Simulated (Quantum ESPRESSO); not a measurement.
# Si (P6/mmm) in Quantum ESPRESSO: a series of runs

The runs below take Si through phonons, with LDA, PW91, WC, BLYP, vdW-DF-cx.

All numbers are computed with Quantum ESPRESSO 7.5; they aren't measurements. Logs are shortened: lines on timing, memory, paths and dates and some standing lists are left out, and cuts for length are marked.

## 1. Starting point

The structure is hexagonal, space group P6/mmm (No. 191). The conventional cell has a = 2.621 Å, b = 2.621 Å, c = 2.466 Å, α = 90.00°, β = 90.00°, γ = 120.00°. Si (site symmetry 6/mmm) is surrounded by 8 Si at 2.47 to 2.62 Å.

This isn't the form of Si at room conditions, which is diamond.

## 2. Phonons, LDA

Contents of pw.in:

```
&CONTROL
  calculation = 'scf'
  prefix = 'pwscf'
  outdir = './tmp'
  pseudo_dir = './pseudo'
  tprnfor = .true.
  tstress = .true.
  disk_io = 'low'
/
&SYSTEM
  ibrav = 0
  celldm(1) = 8
  nat = 1
  ntyp = 1
  ecutwfc = 45
  ecutrho = 360
  nbnd = 7
  occupations = 'smearing'
  smearing = 'mv'
  degauss = 0.01469973
/
&ELECTRONS
  conv_thr = 2d-10
  electron_maxstep = 120
  mixing_beta = 0.5
/
ATOMIC_SPECIES
Si    28.0850 si_lda_v1.uspp.F.UPF
CELL_PARAMETERS alat
  0.6190135272521   0.0000000000000   0.0000000000000
 -0.3095067636379   0.5360814398846   0.0000000000000
  0.0000000000000   0.0000000000000   0.5825917904211
ATOMIC_POSITIONS crystal
Si     0.0000000000    0.0000000000    0.0000000000
K_POINTS automatic
10 10 9 0 0 0
```

Contents of relax.in:

```
&CONTROL
  calculation = 'vc-relax'
  prefix = 'pwscf'
  outdir = './tmp'
  pseudo_dir = './pseudo'
  tprnfor = .true.
  tstress = .true.
  disk_io = 'low'
  nstep = 40
  forc_conv_thr = 0.0001
  etot_conv_thr = 1d-06
/
&SYSTEM
  ibrav = 0
  celldm(1) = 8
  nat = 1
  ntyp = 1
  ecutwfc = 45
  ecutrho = 360
  nbnd = 7
  occupations = 'smearing'
  smearing = 'mv'
  degauss = 0.01469973
/
&ELECTRONS
  conv_thr = 2d-10
  electron_maxstep = 120
  mixing_beta = 0.5
/
&IONS
  ion_dynamics = 'bfgs'
/
&CELL
  cell_dynamics = 'bfgs'
  press = 0
  press_conv_thr = 0.2
/
ATOMIC_SPECIES
Si    28.0850 si_lda_v1.uspp.F.UPF
CELL_PARAMETERS alat
  0.6190135272521   0.0000000000000   0.0000000000000
 -0.3095067636379   0.5360814398846   0.0000000000000
  0.0000000000000   0.0000000000000   0.5825917904211
ATOMIC_POSITIONS crystal
Si     0.0000000000    0.0000000000    0.0000000000
K_POINTS automatic
10 10 9 0 0 0
```

Contents of scf2.in:

```
&CONTROL
  calculation = 'scf'
  prefix = 'pwscf'
  outdir = './tmp'
  pseudo_dir = './pseudo'
  tprnfor = .true.
  tstress = .true.
  disk_io = 'low'
/
&SYSTEM
  ibrav = 0
  celldm(1) = 8
  nat = 1
  ntyp = 1
  ecutwfc = 45
  ecutrho = 360
  nbnd = 7
  occupations = 'smearing'
  smearing = 'mv'
  degauss = 0.01469973
/
&ELECTRONS
  conv_thr = 1d-13
  electron_maxstep = 120
  mixing_beta = 0.5
  startingpot = 'file'
  startingwfc = 'file'
/
ATOMIC_SPECIES
Si    28.0850 si_lda_v1.uspp.F.UPF
CELL_PARAMETERS alat
  0.6277356860443   0.0000000000136   0.0000000000000
 -0.3138678430340   0.5436350509696   0.0000000000000
  0.0000000000000   0.0000000000000   0.5703590070942
ATOMIC_POSITIONS crystal
Si     0.0000000000    0.0000000000    0.0000000000
K_POINTS automatic
10 10 9 0 0 0
```

Contents of ph.in:

```
phonons of Si
&INPUTPH
  prefix = 'pwscf'
  outdir = './tmp'
  tr2_ph = 1d-18
  fildyn = 'dyn'
  niter_ph = 90
  alpha_mix(1) = 0.4
/
0.5310090548 0.9197346622 0.8766408416
```

Potentials or basis: GBRV 1.5 LDA.

Run with:

```bash
$ OMP_NUM_THREADS=1 pw.x -in pw.in > pw.out
$ OMP_NUM_THREADS=1 pw.x -in relax.in > relax.out
$ OMP_NUM_THREADS=1 pw.x -in scf2.in > scf2.out
$ OMP_NUM_THREADS=1 ph.x -in ph.in > ph.out
```

pw.out:

```text
This program is part of the open-source Quantum ESPRESSO suite
     for quantum simulation of materials; please cite
[... 9 lines left out ...]
     --------------------
     sticks:   dense  smooth     PW     G-vecs:    dense   smooth      PW
     Sum         595     301     97                11351     4039     743

     Using Slab Decomposition

     bravais-lattice index     =            0
     lattice parameter (alat)  =       8.0000  a.u.
     unit-cell volume          =      98.9841 (a.u.)^3
     number of atoms/cell      =            1
     number of atomic types    =            1
     number of electrons       =         4.00
     number of Kohn-Sham states=            7
     kinetic-energy cutoff     =      45.0000  Ry
     charge density cutoff     =     360.0000  Ry
     scf convergence threshold =      2.0E-10
     mixing beta               =       0.5000
     number of iterations used =            8  plain     mixing
     Exchange-correlation= SLA  PZ   NOGX NOGC
                           (   1   1   0   0   0   0   0)

     celldm(1)=   8.000000  celldm(2)=   0.000000  celldm(3)=   0.000000
     celldm(4)=   0.000000  celldm(5)=   0.000000  celldm(6)=   0.000000

     crystal axes: (cart. coord. in units of alat)
               a(1) = (   0.619014   0.000000   0.000000 )
               a(2) = (  -0.309507   0.536081   0.000000 )
               a(3) = (   0.000000   0.000000   0.582592 )

     reciprocal axes: (cart. coord. in units 2 pi/alat)
               b(1) = (  1.615474  0.932694 -0.000000 )
               b(2) = (  0.000000  1.865388  0.000000 )
               b(3) = (  0.000000 -0.000000  1.716468 )

     PseudoPot. # 1 for Si read from file:
     si_lda_v1.uspp.F.UPF
     Pseudo is Ultrasoft + core correction, Zval =  4.0
     Generated by new atomic code, or converted to UPF format
     Using radial grid of  899 points,  6 beta functions with:
                l(1) =   0
                l(2) =   0
                l(3) =   1
                l(4) =   1
                l(5) =   2
                l(6) =   2
     Q(r) pseudized with  8 coefficients,  rinner =    0.900   0.900   0.900
                                                       0.900   0.900

     atomic species   valence    mass     pseudopotential
     Si                4.00    28.08500     Si( 1.00)

     24 Sym. Ops., with inversion, found

   Cartesian axes

     site n.     atom                  positions (alat units)
         1        Si     tau(   1) = (   0.0000000   0.0000000   0.0000000  )

     number of k points=    70  Marzari-Vanderbilt smearing, width (Ry)=  0.0147
                       cart. coord. in units 2pi/alat
        k(    1) = (   0.0000000   0.0000000   0.0000000), wk =   0.0022222
        k(    2) = (   0.0000000   0.0000000   0.1907186), wk =   0.0044444
        k(    3) = (   0.0000000   0.0000000   0.3814373), wk =   0.0044444
        k(    4) = (   0.0000000   0.0000000   0.5721559), wk =   0.0044444
        k(    5) = (   0.0000000   0.0000000   0.7628745), wk =   0.0044444
        k(    6) = (   0.0000000   0.1865388   0.0000000), wk =   0.0133333
[... 62 lines left out ...]
        k(   69) = (   0.4846421   0.8394247   0.5721559), wk =   0.0266667
        k(   70) = (   0.4846421   0.8394247   0.7628745), wk =   0.0266667

     Dense  grid:    11351 G-vectors     FFT dimensions: (  30,  30,  30)

     Smooth grid:     4039 G-vectors     FFT dimensions: (  24,  24,  20)

     Initial potential from superposition of free atoms

     starting charge       3.9994, renormalised to       4.0000
     Starting wfcs are    4 randomized atomic wfcs +    3 random wfcs

     Self-consistent Calculation

     iteration #  1     ecut=    45.00 Ry     beta= 0.50
     Davidson diagonalization with overlap
     ethr =  1.00E-02,  avg # of iterations =  5.7

     Threshold (ethr) on eigenvalues was too large:
     Diagonalizing with lowered threshold

     Davidson diagonalization with overlap
     ethr =  1.11E-04,  avg # of iterations =  2.7

     total energy              =      -9.61311546 Ry
     estimated scf accuracy    <       0.00437975 Ry

     iteration #  2     ecut=    45.00 Ry     beta= 0.50
     Davidson diagonalization with overlap
     ethr =  1.09E-04,  avg # of iterations =  1.0

     total energy              =      -9.61304363 Ry
     estimated scf accuracy    <       0.00098472 Ry

     iteration #  3     ecut=    45.00 Ry     beta= 0.50
     Davidson diagonalization with overlap
     ethr =  2.46E-05,  avg # of iterations =  1.1

     total energy              =      -9.61307627 Ry
     estimated scf accuracy    <       0.00000762 Ry

     iteration #  4     ecut=    45.00 Ry     beta= 0.50
     Davidson diagonalization with overlap
     ethr =  1.90E-07,  avg # of iterations =  4.1

     total energy              =      -9.61309184 Ry
     estimated scf accuracy    <       0.00000004 Ry

     iteration #  5     ecut=    45.00 Ry     beta= 0.50
     Davidson diagonalization with overlap
     ethr =  9.69E-10,  avg # of iterations =  2.4

     total energy              =      -9.61309188 Ry
     estimated scf accuracy    <          2.7E-09 Ry

     iteration #  6     ecut=    45.00 Ry     beta= 0.50
     Davidson diagonalization with overlap
     ethr =  6.73E-11,  avg # of iterations =  1.9

     End of self-consistent calculation

          k = 0.0000 0.0000 0.0000 (   513 PWs)   bands (ev):

    -4.1035  17.5352  17.9212  20.2137  20.2137  22.2404  22.2404

          k = 0.0000 0.0000 0.1907 (   490 PWs)   bands (ev):

    -3.8155  13.6350  20.4367  20.4367  21.6852  22.4684  22.4684

          k = 0.0000 0.0000 0.3814 (   496 PWs)   bands (ev):
[... 85 lines left out ...]
     2.8016   7.8561  10.8610  16.0972  17.4063  20.9977  25.2729

          k = 0.0000 0.7462 0.7629 (   506 PWs)   bands (ev):

     4.5580   7.3228  10.1941  13.6583  18.6496  22.2556  23.0404

          k = 0.0000-0.9327 0.0000 (   500 PWs)   bands (ev):

     2.3650   3.2181  15.0900  16.5402  22.6986  25.0939  26.8351

          k = 0.0000-0.9327 0.1907 (   506 PWs)   bands (ev):

     2.6516   3.4812  15.3311  16.3048  20.8968  21.8600  29.3513

          k = 0.0000-0.9327 0.3814 (   504 PWs)   bands (ev):

     3.5056   4.2571  14.7090  16.0441  17.8255  19.8783  28.0947

          k = 0.0000-0.9327 0.5722 (   506 PWs)   bands (ev):

     4.9092   5.4773  11.9610  14.3671  17.1736  20.6756  25.0408

          k = 0.0000-0.9327 0.7629 (   516 PWs)   bands (ev):

     6.7978   6.8294   9.2219  11.9185  18.4249  22.0111  22.7956

          k = 0.1615 0.2798 0.0000 (   511 PWs)   bands (ev):

    -3.2650  14.3880  15.7633  18.6195  19.8030  22.9012  25.2404

          k = 0.1615 0.2798 0.1907 (   505 PWs)   bands (ev):

    -2.9780  13.5487  16.0085  16.3385  22.7007  23.1279  26.0818
[... 147 lines left out ...]
     5.6614   7.9753   8.6404  13.6934  16.4345  17.6367  30.1563

          k = 0.4846 0.8394 0.7629 (   501 PWs)   bands (ev):

     7.3608   8.8605   9.9072  11.6378  13.8770  15.2547  31.0008

     the Fermi energy is     9.9962 ev

!    total energy              =      -9.61309188 Ry
     estimated scf accuracy    <          3.2E-11 Ry
     smearing contrib. (-TS)   =      -0.00004226 Ry
     internal energy E=F+TS    =      -9.61304963 Ry

     The total energy is F=E-TS. E is the sum of the following terms:
     one-electron contribution =       4.56307774 Ry
     hartree contribution      =       0.08607618 Ry
     xc contribution           =      -4.36805362 Ry
     ewald contribution        =      -9.89414993 Ry

     convergence has been achieved in   6 iterations

     Forces acting on atoms (cartesian axes, Ry/au):

     atom    1 type  1   force =     0.00000000    0.00000000    0.00000000

     Total force =     0.000000     Total SCF correction =     0.000000

     Computing stress (Cartesian axis) and pressure

          total   stress  (Ry/bohr**3)                   (kbar)     P=       -0.43
   0.00021491   0.00000000   0.00000000           31.61        0.00        0.00
   0.00000000   0.00021491   0.00000000            0.00       31.61        0.00
   0.00000000   0.00000000  -0.00043851            0.00        0.00      -64.51

=------------------------------------------------------------------------------=
   JOB DONE.
=------------------------------------------------------------------------------=
```

relax.out:

```text
This program is part of the open-source Quantum ESPRESSO suite
     for quantum simulation of materials; please cite
[... 9 lines left out ...]
     --------------------
     sticks:   dense  smooth     PW     G-vecs:    dense   smooth      PW
     Sum         595     301     97                11351     4039     743
[... 2911 lines left out ...]
  -0.00000018  -0.00000000  -0.00000000           -0.03       -0.00       -0.00
  -0.00000000  -0.00000018  -0.00000000           -0.00       -0.03       -0.00
  -0.00000000  -0.00000000   0.00000008           -0.00       -0.00        0.01

=------------------------------------------------------------------------------=
   JOB DONE.
=------------------------------------------------------------------------------=
```

scf2.out:

```text
This program is part of the open-source Quantum ESPRESSO suite
     for quantum simulation of materials; please cite
[... 9 lines left out ...]
     --------------------
     sticks:   dense  smooth     PW     G-vecs:    dense   smooth      PW
     Sum         637     313    109                11511     4087     767
[... 454 lines left out ...]
  -0.00000018  -0.00000000  -0.00000000           -0.03       -0.00       -0.00
  -0.00000000  -0.00000018  -0.00000000           -0.00       -0.03       -0.00
   0.00000000   0.00000000   0.00000008            0.00        0.00        0.01

=------------------------------------------------------------------------------=
   JOB DONE.
=------------------------------------------------------------------------------=
```

Run time: 99 s. Hardware: 1 thread of Intel Xeon at 2.50GHz (Skylake/Cascade Lake), shared host; peak memory 0.1 GiB.

Results:

* Free energy: -130.8057 eV
* Relaxed volume: 14.77 Å³/atom
* Relaxed cell: a = 2.657 Å, b = 2.657 Å, c = 2.415 Å, α = 90.00°, β = 90.00°, γ = 120.00°
* Space group after relaxing (to 0.05 Å): P6/mmm (No. 191)
* Pressure after relaxing: 0.0 GPa
* Band gap on the k mesh: none (metal or under the smearing width)
* Highest phonon frequency at the q point run: 435 cm⁻¹

The path:
```tsv
step	energy change (eV)	largest force (eV/Å)	pressure (GPa)	volume (Å³)
1	0.0000	0.0000	-0.04	14.67
2	-0.0085	0.0000	0.34	14.66
3	-0.0128	0.0000	0.58	14.70
4	-0.0129	0.0000	0.24	14.74
5	-0.0129	0.0000	0.00	14.77
6	-0.0129	0.0000	0.00	14.77
```

Final structure:
```
Si
1.0
     2.65747    0.00000    0.00000
    -1.32873    2.30143    0.00000
     0.00000    0.00000    2.41457
Si
1
Cartesian
  0.0000 0.0000 0.0000
```

Levels at points of the mesh, in eV from the Fermi level:
```csv
k point,band 1,band 2,band 3,band 4,band 5
"(0.00, 0.00, 0.00)",-14.02,7.85,9.00,9.50,9.50
"(0.00, -0.50, 0.00)",-7.86,-6.75,4.64,6.27,13.50
```

Phonon frequencies in cm⁻¹ (negative: imaginary):
```tsv
q point	frequencies
(0.333, 0.333, 0.500)	226 226 435
```

Phonon modes at q = (0.333, 0.333, 0.500) in reciprocal lattice units:
| mode | symmetry | cm⁻¹ |
| --- | --- | --- |
| 1 | E' | 226 |
| 2 | E' | 226 |
| 3 | A''2 | 435 |

Caveat: the mesh is thin for the phonons of a metal; the q point doesn't lie on the k mesh, which can shift a metal's frequencies strongly unless the mesh is converged.

(Part 1 of 3 ends here.)
